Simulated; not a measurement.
# LiSiNO — ¹⁴N nuclear quadrupole resonance

Cell: a Materials Project structure (computed, not necessarily an observed phase).

```cif
data_structure
_symmetry_space_group_name_H-M 'P 1'
_symmetry_Int_Tables_number 1
_cell_length_a 5.1810
_cell_length_b 6.3407
_cell_length_c 4.7424
_cell_angle_alpha 90.000
_cell_angle_beta 90.000
_cell_angle_gamma 90.000
_cell_volume 155.79
loop_
_atom_site_label
_atom_site_type_symbol
_atom_site_fract_x
_atom_site_fract_y
_atom_site_fract_z
_atom_site_occupancy
Li1 Li 0.59687 0.38691 0.99944 1
Li2 Li 0.40313 0.61309 0.49944 1
Li3 Li 0.90313 0.38691 0.49944 1
Li4 Li 0.09687 0.61309 0.99944 1
Si5 Si 0.41914 0.12081 0.51092 1
Si6 Si 0.91914 0.87919 0.51092 1
Si7 Si 0.08086 0.12081 0.01092 1
Si8 Si 0.58086 0.87919 0.01092 1
N9 N 0.39129 0.08565 0.14690 1
N10 N 0.60871 0.91435 0.64690 1
N11 N 0.10871 0.08565 0.64690 1
N12 N 0.89129 0.91435 0.14690 1
O13 O 0.04044 0.65518 0.59274 1
O14 O 0.45956 0.65518 0.09274 1
O15 O 0.95956 0.34482 0.09274 1
O16 O 0.54044 0.34482 0.59274 1
```

Atoms are numbered from 1 in the order listed; like atoms form one site, named after its first atom.

The numbers come from a DFT calculation (r2SCAN, plane waves and PAW, scalar-relativistic, 500 eV cutoff, Γ-centred 5×4×5 k-points, Fermi–Dirac smearing 0.02 eV).

¹⁴N: I = 1, Q = 20.44 mb (year-2017 value). Static lattice, zero field.

Q: Predict the zero-field ¹⁴N lines of each site.

A: For I = 1 the lines are ν± = (3/4)|C_Q|(1 ± η/3) and ν₀ = |C_Q|η/2.

```
site          atoms  V_zz (10²¹ V/m²)  C_Q (MHz)     η  line frequencies (MHz)
   N  9, 10, 11, 12             -3.60      -1.78  0.01      0.0108, 1.33, 1.34
```

The run took 25 s of wall time (25 s of CPU time) and 0.85 GiB at its peak, on 1 thread of Intel Xeon 6975P-C (Granite Rapids) (x86_64; 16 cores open to the job, memory cap 2.5 GiB, no GPU), a shared host with a load of 0.3 a core.
